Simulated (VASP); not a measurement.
# GaAs (P6_3mc) in VASP: a series of runs, part 2 of 2

VASP 6.6.1. The steps go on from the part before.

### Step 3. Phonons, LDA

This run uses another cell than the first one, of 22.06 Å³/atom, 0.972 times its volume.

POSCAR reads:

```
GaAs
1.0
    3.9534704274      0.0000000000      0.0000000000
   -1.9767352137      3.4238058232     -0.0000000000
   -0.0000000000      0.0000000000      6.5189485341
  Ga              As
     2     2
Direct
     0.3333333300000021    0.6666666699999979    0.0000520170031263
     0.6666666699999979    0.3333333300000021    0.5000520170031262
     0.3333333300000021    0.6666666699999979    0.3739479829968762
     0.6666666699999979    0.3333333300000021    0.8739479829968761
```

INCAR.step1 reads:

```
SYSTEM = GaAs
ALGO = Normal
EDIFF = 1E-8
EDIFFG = -0.002
ENCUT = 600
GGA = CA
IBRION = 2
ISIF = 3
ISMEAR = 0
KPAR = 2
LASPH = .TRUE.
LCHARG = .FALSE.
LREAL = .FALSE.
LWAVE = .FALSE.
NELM = 80
NSW = 40
PREC = Accurate
SIGMA = 0.03
```

INCAR.step2 reads:

```
SYSTEM = GaAs
ALGO = Normal
EDIFF = 1E-8
ENCUT = 600
GGA = CA
IBRION = 6
ISIF = 2
ISMEAR = 0
KPAR = 2
LASPH = .TRUE.
LCHARG = .FALSE.
LREAL = .FALSE.
LWAVE = .FALSE.
NELM = 80
NFREE = 2
NSW = 1
POTIM = 0.015
PREC = Accurate
SIGMA = 0.03
```

KPOINTS reads:

```
k-points
0
G
  12 12 5
  0 0 0
```

Potentials or basis: VASP PAW LDA potentials, release 64 (Ga_d, As).

Command:

```sh
$ cat potpaw_LDA.64/Ga_d/POTCAR potpaw_LDA.64/As/POTCAR > POTCAR
$ cp INCAR.step1 INCAR
$ mpirun -np 2 vasp_std > vasp.out
$ cp CONTCAR POSCAR
$ cp INCAR.step2 INCAR
$ mpirun -np 2 vasp_std > vasp.out
```

OUTCAR:

```text
SYSTEM = GaAs
   EDIFF = 1E-8
   ENCUT = 600
   GGA = CA
   IBRION = 6
   ISIF = 2
   ISMEAR = 0
   LASPH = .TRUE.
   LREAL = .FALSE.
   NELM = 80
   NFREE = 2
   NSW = 1
   POTIM = 0.015
   PREC = Accurate

 ion  position               nearest neighbor table
   1  0.333  0.667  0.000-   4 2.43   4 2.43   4 2.43   3 2.44
   2  0.667  0.333  0.500-   3 2.43   3 2.43   3 2.43   4 2.44
   3  0.333  0.667  0.374-   2 2.43   2 2.43   2 2.43   1 2.44
   4  0.667  0.333  0.874-   1 2.43   1 2.43   1 2.43   2 2.44

  LATTYP: Found a hexagonal cell.
 ALAT       =     3.9531920305
 C/A-ratio  =     1.6495343309

  Lattice vectors:

 A1 = (   3.9531920305,   0.0000000000,   0.0000000000)
 A2 = (  -1.9765960152,   3.4235647244,   0.0000000000)
 A3 = (   0.0000000000,   0.0000000000,   6.5209259710)

Analysis of symmetry for initial positions (statically):
=====================================================================
 Subroutine PRICEL returns:
 Original cell was already a primitive cell.

 Routine SETGRP: Setting up the symmetry group for a
 hexagonal supercell.

 Subroutine GETGRP returns: Found 12 space group operations
 (whereof  6 operations were pure point group operations)
 out of a pool of 24 trial point group operations.

The static configuration has the point symmetry C_3v.
 The point group associated with its full space group is C_6v.

Analysis of symmetry for dynamics (positions and initial velocities):
=====================================================================
 Subroutine PRICEL returns:
 Original cell was already a primitive cell.
[... 478 lines left out ...]

 E-fermi :   4.3368     XC(G=0): -10.0124

 val. band max:        4.1441418273   @ k =   0.0000   0.0000   0.0000
 cond. band min:       4.6409389960   @ k =   0.0000   0.0000   0.0000
 fundamental gap:      0.4967971687
 Fermi energy:         4.3368461458

 k-point     1 :       0.0000    0.0000    0.0000
  band No.  band energies     occupation
      1     -11.0378      2.00000
      2     -10.9527      2.00000
      3     -10.9527      2.00000
      4     -10.9508      2.00000
      5     -10.9284      2.00000
      6     -10.9284      2.00000
[... 589 lines left out ...]
     21       7.6631      0.00000
     22       9.0218      0.00000

 [... further k-points ...]

------------------------ aborting loop because EDIFF is reached ----------------------------------------

  FORCE on cell =-STRESS in cart. coord.  units (eV):
  Direction    XX          YY          ZZ          XY          YZ          ZX
  --------------------------------------------------------------------------------------
  -------------------------------------------------------------------------------------
  Total       -0.0686378     -0.0686378      0.1213597      0.0000000     -0.0000000      0.0000000
  in kB       -1.2460574     -1.2460574      2.2031762      0.0000000     -0.0000000      0.0000000
  external PRESSURE =      -0.0963129 kB  Pullay stress =       0.0000000 kB
[... 19 lines left out ...]
  FREE ENERGIE OF THE ION-ELECTRON SYSTEM (eV)
  ---------------------------------------------------
  free  energy   TOTEN  =       -19.2375102149 eV

  energy  without entropy=      -19.2375102149  energy(sigma->0) =      -19.23751021

 INTERNAL STRAIN TENSORS FROM DISPLACED ATOMS
 ============================================

 INTERNAL STRAIN TENSOR FOR ION    1 for displacements in x,y,z  (eV/Angst):
          X           Y           Z          XY          YZ          ZX
  --------------------------------------------------------------------------------
  x     0.00000    -0.00000     0.00000    -6.24098     0.00000    -5.10609
  y    -6.24098     6.24098     0.00000     0.00000    -5.10609     0.00000
  z    -4.57501    -4.57501     8.15014     0.00000     0.00000     0.00000

 INTERNAL STRAIN TENSOR FOR ION    4 for displacements in x,y,z  (eV/Angst):
          X           Y           Z          XY          YZ          ZX
  --------------------------------------------------------------------------------
  x     0.00000     0.00000     0.00000     7.35682     0.00000     5.11064
  y     7.35682    -7.35682    -0.00000     0.00000     5.11064    -0.00000
  z     4.59015     4.59015    -8.13178     0.00000     0.00000     0.00000

 Eigenvectors and eigenvalues of the dynamical matrix
 ----------------------------------------------------

   1 f  =    8.090505 THz    50.834145 2PiTHz  269.870213 cm-1    33.459627 meV
             X         Y         Z           dx          dy          dz
     -0.000000  2.282376  0.000486    -0.508814    0.000000    0.000000
      1.976596  1.141188  3.260949    -0.508814    0.000000    0.000000
     -0.000000  2.282376  2.438341     0.491027   -0.000000   -0.000000
      1.976596  1.141188  5.698804     0.491027   -0.000000   -0.000000
[... 71 lines left out ...]
  12 f/i=    0.003120 THz     0.019605 2PiTHz    0.104077 cm-1     0.012904 meV
             X         Y         Z           dx          dy          dz
     -0.000000  2.282376  0.000486    -0.000000    0.000000   -0.490734
      1.976596  1.141188  3.260949    -0.000000    0.000000   -0.490734
     -0.000000  2.282376  2.438341    -0.000000    0.000000   -0.509097
      1.976596  1.141188  5.698804    -0.000000    0.000000   -0.509097

 ELASTIC MODULI CONTR FROM IONIC RELAXATION (kBar)
 Direction    XX          YY          ZZ          XY          YZ          ZX
 --------------------------------------------------------------------------------
 XX        -283.9298    124.0333    142.0284      0.0000      0.0000      0.0000
 YY         124.0333   -283.9298    142.0284     -0.0000     -0.0000     -0.0000
 ZZ         142.0284    142.0284   -252.3140      0.0000     -0.0000      0.0000
 XY           0.0000     -0.0000      0.0000   -203.9815     -0.0000      0.0000
 YZ           0.0000     -0.0000     -0.0000     -0.0000    -97.9560     -0.0000
 ZX           0.0000     -0.0000      0.0000      0.0000     -0.0000    -97.9560
 --------------------------------------------------------------------------------
```

OSZICAR.step1:

```text
N       E                     dE             d eps       ncg     rms          rms(c)
DAV:   1     0.256735462166E+03    0.25674E+03   -0.18984E+04  2514   0.256E+03
DAV:   2     0.113810173593E+02   -0.24535E+03   -0.24030E+03  2650   0.517E+02
DAV:   3    -0.187024486479E+02   -0.30083E+02   -0.29556E+02  3036   0.138E+02
DAV:   4    -0.196926155518E+02   -0.99017E+00   -0.98848E+00  3014   0.264E+01
[... 27 lines left out ...]
DAV:   2    -0.192388164099E+02    0.72984E-05   -0.35640E-05  3182   0.972E-02    0.916E-03
DAV:   3    -0.192388140036E+02    0.24063E-05   -0.50982E-06  4102   0.282E-02    0.231E-03
DAV:   4    -0.192388138362E+02    0.16739E-06   -0.79214E-07  2860   0.864E-03    0.559E-04
DAV:   5    -0.192388138244E+02    0.11751E-07   -0.65915E-08  2886   0.266E-03    0.203E-04
DAV:   6    -0.192388138235E+02    0.96497E-09   -0.60249E-09  1494   0.863E-04
   4 F= -.19238814E+02 E0= -.19238814E+02  d E =-.100081E-05
```

Wall time 21 min (2 MPI ranks of Intel Xeon Platinum 8175M at 2.50GHz (Skylake/Cascade Lake), shared host); peak memory 1.2 GiB.

Results:

```yaml
Highest_phonon_frequency_at_Γ_LO-TO_splitting_left_out: 270 cm⁻¹
```

Phonon frequencies in cm⁻¹ (negative: imaginary):
| q point | frequencies |
| --- | --- |
| (0.000, 0.000, 0.000) | 0 0 0 55 55 207 239 259 259 268 270 270 |

### Step 4. Dielectric tensor, LDA

This run uses another cell than the first one, of 22.06 Å³/atom, 0.972 times its volume.

INCAR reads:

```
SYSTEM = GaAs
ALGO = Normal
EDIFF = 1E-8
ENCUT = 600
GGA = CA
ISIF = 2
ISMEAR = 0
KPAR = 2
LASPH = .TRUE.
LCHARG = .FALSE.
LEPSILON = .TRUE.
LREAL = .FALSE.
LWAVE = .FALSE.
NELM = 80
PREC = Accurate
SIGMA = 0.03
```

KPOINTS reads:

```
k-points
0
G
  15 15 7
  0 0 0
```

POSCAR reads:

```
GaAs                                    
1.0
    3.9531920305      0.0000000000     -0.0000000000
   -1.9765960152      3.4235647244      0.0000000000
    0.0000000000     -0.0000000000      6.5209259710
  Ga              As            
     2     2
Direct
     0.3333333300000021    0.6666666699999979    0.0000744858917404
     0.6666666699999979    0.3333333300000021    0.5000744858917403
     0.3333333300000021    0.6666666699999979    0.3739255141082620
     0.6666666699999979    0.3333333300000021    0.8739255141082620
```

Potentials or basis: VASP PAW LDA potentials, release 64 (Ga_d, As).

Command:

```sh
$ cat potpaw_LDA.64/Ga_d/POTCAR potpaw_LDA.64/As/POTCAR > POTCAR
$ mpirun -np 2 vasp_std > vasp.out
```

OUTCAR:

```text
SYSTEM = GaAs
   EDIFF = 1E-8
   ENCUT = 600
   GGA = CA
   ISIF = 2
   ISMEAR = 0
   LASPH = .TRUE.
   LEPSILON = .TRUE.
   LREAL = .FALSE.
   NELM = 80
   PREC = Accurate

 ion  position               nearest neighbor table
   1  0.333  0.667  0.000-   4 2.43   4 2.43   4 2.43   3 2.44
   2  0.667  0.333  0.500-   3 2.43   3 2.43   3 2.43   4 2.44
   3  0.333  0.667  0.374-   2 2.43   2 2.43   2 2.43   1 2.44
   4  0.667  0.333  0.874-   1 2.43   1 2.43   1 2.43   2 2.44

  LATTYP: Found a hexagonal cell.
 ALAT       =     3.9531920305
 C/A-ratio  =     1.6495343309

  Lattice vectors:

 A1 = (   3.9531920305,   0.0000000000,   0.0000000000)
 A2 = (  -1.9765960152,   3.4235647244,   0.0000000000)
 A3 = (   0.0000000000,   0.0000000000,   6.5209259710)

Analysis of symmetry for initial positions (statically):
=====================================================================
 Subroutine PRICEL returns:
 Original cell was already a primitive cell.

 Routine SETGRP: Setting up the symmetry group for a
 hexagonal supercell.

 Subroutine GETGRP returns: Found 12 space group operations
 (whereof  6 operations were pure point group operations)
 out of a pool of 24 trial point group operations.

The static configuration has the point symmetry C_3v.
 The point group associated with its full space group is C_6v.

Analysis of symmetry for dynamics (positions and initial velocities):
=====================================================================
 Subroutine PRICEL returns:
 Original cell was already a primitive cell.

 Routine SETGRP: Setting up the symmetry group for a
 hexagonal supercell.

 Subroutine GETGRP returns: Found 12 space group operations
 (whereof  6 operations were pure point group operations)
 out of a pool of 24 trial point group operations.

The dynamic configuration has the point symmetry C_3v.
 The point group associated with its full space group is C_6v.

 Subroutine INISYM returns: Found 12 space group operations
 (whereof  6 operations are pure point group operations),
 and found     1 'primitive' translations

----------------------------------------------------------------------------------------

                                     Primitive cell

  volume of cell :      88.2543

  direct lattice vectors                    reciprocal lattice vectors
     3.953192030  0.000000000  0.000000000     0.252960138  0.146046604  0.000000000
    -1.976596015  3.423564724  0.000000000     0.000000000  0.292093207  0.000000000
     0.000000000  0.000000000  6.520925971     0.000000000  0.000000000  0.153352454

  length of vectors
[... 735 lines left out ...]

 [... further k-points ...]

  FORCE on cell =-STRESS in cart. coord.  units (eV):
  Direction    XX          YY          ZZ          XY          YZ          ZX
  --------------------------------------------------------------------------------------
  -------------------------------------------------------------------------------------
  Total       -0.0036625     -0.0036625     -0.0066166     -0.0000000      0.0000000      0.0000000
  in kB       -0.0664886     -0.0664886     -0.1201185     -0.0000000      0.0000000      0.0000000
  external PRESSURE =      -0.0843652 kB  Pullay stress =       0.0000000 kB

 VOLUME and BASIS-vectors are now :
 -----------------------------------------------------------------------------
  energy-cutoff  :      600.00
  volume of cell :       88.25
      direct lattice vectors                 reciprocal lattice vectors
     3.953192030  0.000000000  0.000000000     0.252960138  0.146046604  0.000000000
    -1.976596015  3.423564724  0.000000000     0.000000000  0.292093207  0.000000000
     0.000000000  0.000000000  6.520925971     0.000000000  0.000000000  0.153352454

 POSITION                                       TOTAL-FORCE (eV/Angst)
 -----------------------------------------------------------------------------------
     -0.00000      2.28238      0.00049         0.000000     -0.000000     -0.000068
      1.97660      1.14119      3.26095        -0.000000      0.000000     -0.000068
     -0.00000      2.28238      2.43834        -0.000000     -0.000000      0.000068
      1.97660      1.14119      5.69880        -0.000000      0.000000      0.000068
 -----------------------------------------------------------------------------------
    total drift:                               -0.000009      0.000005      0.001145

  FREE ENERGIE OF THE ION-ELECTRON SYSTEM (eV)
  ---------------------------------------------------
  free  energy   TOTEN  =       -19.2395015231 eV

  energy  without entropy=      -19.2395015231  energy(sigma->0) =      -19.23950152

 HEAD OF MICROSCOPIC STATIC DIELECTRIC TENSOR (INDEPENDENT PARTICLE, excluding Hartree and local field effects)
 ------------------------------------------------------
          15.484234     0.000000    -0.000000
           0.000000    15.484234    -0.000000
           0.000000     0.000000    14.772523
 ------------------------------------------------------

 Free energy of the ion-electron system (eV)
  ---------------------------------------------------
  ---------------------------------------------------
  free energy    TOTEN  =        -3.51450861 eV

  energy without entropy =       -3.51450861

------------------------ aborting loop because EDIFF is reached ----------------------------------------

--------------------------------------- Ionic step        2  -------------------------------------------

------------------------ aborting loop because EDIFF is reached ----------------------------------------

--------------------------------------- Ionic step        3  -------------------------------------------

 Free energy of the ion-electron system (eV)
  ---------------------------------------------------
  ---------------------------------------------------
  free energy    TOTEN  =        -3.34132398 eV

  energy without entropy =       -3.34132398

------------------------ aborting loop because EDIFF is reached ----------------------------------------

 PIEZOELECTRIC TENSOR FIELD DIRECTION 3  (e Angst)
 -----------------------------------------------------------------------------
     2.32248  0.00000  0.00000           (  0.02483  0.00000  0.00000)
     0.00000  2.32248  0.00000           (  0.00000  0.02483  0.00000)
    -0.00000 -0.00000 -5.06596           ( -0.00000 -0.00000 -0.04504)

 PIEZOELECTRIC TENSOR FIELD DIRECTION 3  (C/m^2)
 -----------------------------------------------------------------------------
     0.42163  0.00000  0.00000
     0.00000  0.42163  0.00000
    -0.00000 -0.00000 -0.91968

 MACROSCOPIC STATIC DIELECTRIC TENSOR (including local field effects in DFT)
 ------------------------------------------------------
          14.721152     0.000000     0.000000
           0.000000    14.721152     0.000000
           0.000000    -0.000000    13.999482
 ------------------------------------------------------

 PIEZOELECTRIC TENSOR (including local field effects)  for field in x, y, z        (e  Angst)
          XX          YY          ZZ          XY          YZ          ZX
  --------------------------------------------------------------------------------
  x     0.00000     0.00000     0.00000    -0.00000     0.00000     2.34129
  y     0.00000     0.00000    -0.00000    -0.00000     2.34128     0.00000
  z     2.32248     2.32248    -5.06596     0.00000     0.00000     0.00000

 PIEZOELECTRIC TENSOR (including local field effects)  for field in x, y, z        (C/m^2)
          XX          YY          ZZ          XY          YZ          ZX
  --------------------------------------------------------------------------------
  x     0.00000     0.00000     0.00000    -0.00000     0.00000     0.42504
  y     0.00000     0.00000    -0.00000    -0.00000     0.42504     0.00000
  z     0.42163     0.42163    -0.91968     0.00000     0.00000     0.00000

 BORN EFFECTIVE CHARGES (including local field effects) (in |e|, cummulative output)
 ---------------------------------------------------------------------------------
 ion    1
    1     1.91170     0.00000     0.00000
    2     0.00000     1.91170     0.00000
    3    -0.00000    -0.00000     2.11985
 ion    2
    1     1.91170     0.00000    -0.00000
    2     0.00000     1.91170    -0.00000
    3     0.00000     0.00000     2.11985
 ion    3
    1    -1.91170    -0.00000     0.00000
    2    -0.00000    -1.91170     0.00000
    3    -0.00000     0.00000    -2.11985
 ion    4
    1    -1.91170    -0.00000    -0.00000
    2    -0.00000    -1.91170    -0.00000
    3     0.00000     0.00000    -2.11985
```

Run time: 35 min. Hardware: 2 MPI ranks of Intel Xeon Platinum 8175M at 2.50GHz (Skylake/Cascade Lake), shared host; peak memory 2 GiB.

Results:

- Band gap on the k mesh: 0.51 eV, direct
- Electronic dielectric tensor (diagonal): 14.72, 14.72, 14.00
- Born charges (mean of the diagonal): Ga +1.98; As -1.98 e

Levels at points of the mesh, in eV from the valence-band top:
```csv
k point,band 14,band 15,band 16,band 17,band 18,band 19,band 20,band 21,band 22
"(0.00, 0.00, 0.00)",-1.30,-1.30,-0.20,0.00,0.00,0.51,0.65,3.41,3.41
```

Electronic dielectric tensor:
```
14.72  0.00  0.00
 0.00 14.72  0.00
 0.00  0.00 14.00
```

Born effective charge tensors (e):
atom 1, Ga
```
1.91 0.00 0.00
0.00 1.91 0.00
0.00 0.00 2.12
```
atom 2, Ga
```
1.91 0.00 0.00
0.00 1.91 0.00
0.00 0.00 2.12
```
atom 3, As
```
-1.91  0.00  0.00
 0.00 -1.91  0.00
 0.00  0.00 -2.12
```
atom 4, As
```
-1.91  0.00  0.00
 0.00 -1.91  0.00
 0.00  0.00 -2.12
```

Caveat: the gap is small at this level, which inflates the dielectric constant; an odd mesh through Γ misses points on the zone boundary, where band edges often lie.

### Step 5. Summary

| task | level | potentials or basis | cell | k mesh | monkhorst-Pack mesh | by perturbation theory | gap on the mesh (eV) |
| --- | --- | --- | --- | --- | --- | --- | --- |
| dielectric tensor | PBEsol | VASP PAW PBE potentials, release 64 (Ga_d, As) | P6_3mc, 22.69 Å³/atom | 15 × 15 × 7 | no | - | 0.43 |
| phonons | LDA | VASP PAW LDA potentials, release 64 (Ga_d, As) | P6_3mc, 22.06 Å³/atom | 12 × 12 × 5 | - | no | - |
| dielectric tensor | LDA | VASP PAW LDA potentials, release 64 (Ga_d, As) | P6_3mc, 22.06 Å³/atom | 15 × 15 × 7 | no | - | 0.51 |

Alike in all rows: no spin polarisation; cutoff (eV) 600; smearing gaussian 0.03 eV.

Caveats: the gap is small at this level, which inflates the dielectric constant (some runs); an odd mesh through Γ misses points on the zone boundary, where band edges often lie (some runs); the PAW data sets were made with another functional, which shifts forces and pressure a little (some runs).

Total energies depend on the potentials used, so only differences within one code and one set of settings carry meaning.
